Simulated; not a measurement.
# Ti5Se4: one candidate structure

Where does Ti5Se4 go from the start given, structure listed in a database for this formula (I4/m, No. 87)?

Method: DFT PBE, scalar-relativistic, plane waves, PAW.

## Step 1: The starting structure

It takes space group I4/m (No. 87, tetragonal). Conventional cell: a = 9.690 Å, b = 9.690 Å, c = 3.501 Å, α = 90.00°, β = 90.00°, γ = 90.00°. Ti (site symmetry 4/m) has 4 Se at 2.69 Å and 8 Ti at 2.85 Å as nearest neighbours. Around Ti (site symmetry m) lie 5 Se at 2.59 to 2.62 Å and 2 Ti at 2.85 Å. Around Se (site symmetry m) lie 6 Ti at 2.59 to 2.69 Å.

Structure file:

```cif
data_structure
_symmetry_space_group_name_H-M 'I4/m'
_symmetry_Int_Tables_number 87
_cell_length_a 9.6900
_cell_length_b 9.6900
_cell_length_c 3.5012
_cell_angle_alpha 90.000
_cell_angle_beta 90.000
_cell_angle_gamma 90.000
_cell_volume 328.75
loop_
_atom_site_label
_atom_site_type_symbol
_atom_site_symmetry_multiplicity
_atom_site_Wyckoff_symbol
_atom_site_fract_x
_atom_site_fract_y
_atom_site_fract_z
_atom_site_occupancy
Ti1 Ti 2 a 0.00000 0.00000 0.00000 1
Ti2 Ti 8 h 0.87215 0.19362 0.50000 1
Se1 Se 8 h 0.77149 0.44179 0.50000 1
```

## Step 2: Probe: one point at the start

Input file input.yaml:

```yaml
crystal:
  lattice:
    - [-4.845003261, 4.845003261, 1.7506044158]
    - [4.845003261, -4.845003261, 1.7506044158]
    - [4.845003261, 4.845003261, -1.7506044158]
  atoms:
    - { symbol: Ti, position: [0.0, 0.0, 0.0], spin: 1.0 }
    - { symbol: Ti, position: [0.30638203, 0.37215135, 0.67853339], spin: 1.0 }
    - { symbol: Ti, position: [0.62784865, 0.30638203, 0.93423068], spin: 1.0 }
    - { symbol: Ti, position: [0.37215135, 0.69361796, 0.06576932], spin: 1.0 }
    - { symbol: Ti, position: [0.69361796, 0.62784865, 0.32146661], spin: 1.0 }
    - { symbol: Se, position: [0.05821282, 0.2714858, 0.32969862] }
    - { symbol: Se, position: [0.7285142, 0.05821282, 0.78672702] }
    - { symbol: Se, position: [0.2714858, 0.94178718, 0.21327298] }
    - { symbol: Se, position: [0.94178718, 0.7285142, 0.67030138] }
basis:
  ecutwfc: 420
kpoints:
  mp_grid: { grid: [6, 6, 6] }
hamiltonian:
  xc: pbe
scf:
  occupations: { method: gaussian, width: 0.1 }
  lower_state_search: "off"
output:
  forces: true
  stress: true
  eigenvalues: true
  populations: true
magnetization:
  spin_polarized: true
```

Started as:

```console
$ dft run input.yaml --threads 4 --pin off --max-ram 8192MiB --backend cpu --events-out ev --progress --plain --runs-dir out
```

The program printed, cut to the lines that bear on the results:

```text
Warning: RAYON_NUM_THREADS=4 ignored (pool sized by the plan → 4); use --threads N
[...]
Pseudopotentials: kind: paw
Pseudopotential: Ti, paw, valence charge 12, recommended cutoff 420 eV (normal), Ti.paw
Pseudopotential: Se, paw, valence charge 16, recommended cutoff 420 eV (normal), Se.paw
Functional definition: PBE
[...]
Crystal: 9 atoms, lattice volume = 164.375 Å³
Basis set: ecut = 420 eV, 3201 PW (Γ), FFT grids on a1+a2, a2, a3, exchange–correlation on 48×96×96 points (8 copies of the dense FFT grid, shifted against one another)
Bands: 78, of which v1, the nominal top of the filled ones, is band 62 counted from 1 (61 counted from 0)
Symmetry: 8 space group operations
Space group: I4/m (ITA 87), of the structure as read, at distance tolerance 5.5e-5 Å
Magnetic group: BNS 87.75 (UNI 735), of the structure as read, at distance tolerance 5.5e-5 Å
k-points: 36 of 216
[...]
Starting moments: Σ|m| = 5 μB on 5 of 9 sites
[...]
SCF iter   1: F=—  HF=-34408.058799 eV  |F-HF|=—  |Δ(HF+E_count)|=         —  Δρ=1.19e-1 (↑9.64e-2 ↓1.19e-1)  dr2=2.59e2  dr2_m=8.84e-1  M=2.592 μB ∫|m|=3.056 μB  β_m=0.30  ethr=3.10e-3  ⟨swp⟩=6.3  Hψ=20617  notcnv=0
[...]
spin=Collinear: Kerker preconditioning applied to the charge; magnetization (m = ρ↑ − ρ↓) channel mixes plain (no charge-response kernel on spin).
[...]
spin-set hold released at iteration 9 (site moments contracting): the magnetisation degrees of freedom join the quasi-Newton model from the next iteration; the mixer history was flushed
[...]
WARN: the starting moments were not kept: the SCF closed with an absolute magnetisation of 2.7e-5 μB, where they sum to 5 μB in size (5 sites). That is at most 0.1 of that sum. Measured as dr2_m measures the in/out step, that magnetisation stands 8.3e-11 eV from none, at or under the [...]
SCF converged after 22 iterations
Magnetization: 0.0000 μB (62.0000 up, 62.0000 down)
Absolute magnetization: 0.0000 μB (∫|ρ↑−ρ↓|, with the PAW one-centre terms)
Spin contamination: 0.0000 ħ² per cell (⟨S²⟩ above its minimum at these occupations)
[...]
Free energy (F): -34384.253238 eV
[...]
E sigma→0 (E₀):  -34384.236350 eV
Entropy (-TS):   -0.033775 eV (-3.753 meV/atom)
Fermi energy:    12.945987 eV
[...]
--- Forces (eV/Å), atoms counted from 1 ---
  atom   1  Ti     0.00000000     0.00000000     0.00000000
  atom   2  Ti     0.00771725     0.01545803    -0.00000000
  atom   3  Ti     0.01545803    -0.00771725     0.00000000
  atom   4  Ti    -0.01545803     0.00771725     0.00000000
  atom   5  Ti    -0.00771725    -0.01545803     0.00000000
  atom   6  Se     0.09440320    -0.06218486     0.00000000
  atom   7  Se    -0.06218486    -0.09440320     0.00000000
  atom   8  Se     0.06218486     0.09440320    -0.00000000
[...]
--- Stress (GPa, compression-positive) ---
        1.099942      -0.000000      -0.000000
        0.000000       1.099942       0.000000
       -0.000000       0.000000      -0.061910
  P = ⅓ Tr σ = 0.7127 GPa (7.127 kbar)
--- Band table (eV; the first three rows and the last of 72) ---
[...]
--- Löwdin populations: 9 sites ---
  site symbol       q [e]    m [muB]
     0     Ti     11.7110     0.0000
     1     Ti     11.6038    -0.0000
     2     Ti     11.6038    -0.0000
     3     Ti     11.6038    -0.0000
     4     Ti     11.6038    -0.0000
     5     Se     16.2684     0.0000
     6     Se     16.2684     0.0000
     7     Se     16.2684     0.0000
     8     Se     16.2684     0.0000
  spilling = 0.006455 (of n_electrons = 124.000000)
```

It took 21 s on 4 threads of Intel Xeon Platinum 8488C (Sapphire Rapids), shared host; peak memory 1 GiB.

Site by site:

```csv
atom,Löwdin electrons
Ti1,11.71
Ti2,11.60
Ti3,11.60
Ti4,11.60
Ti5,11.60
Se6,16.27
Se7,16.27
Se8,16.27
Se9,16.27
```

The Löwdin counts miss 0.80 of the 124 electrons, which the atomic orbitals do not span, so they are no charges.

The probe gives pressure 0.7 GPa, largest force 0.11 eV/Å, gap on this mesh none (metal). By this gap the next run takes a mesh of 12×12×12.

(Continued in part 2 of 2.)
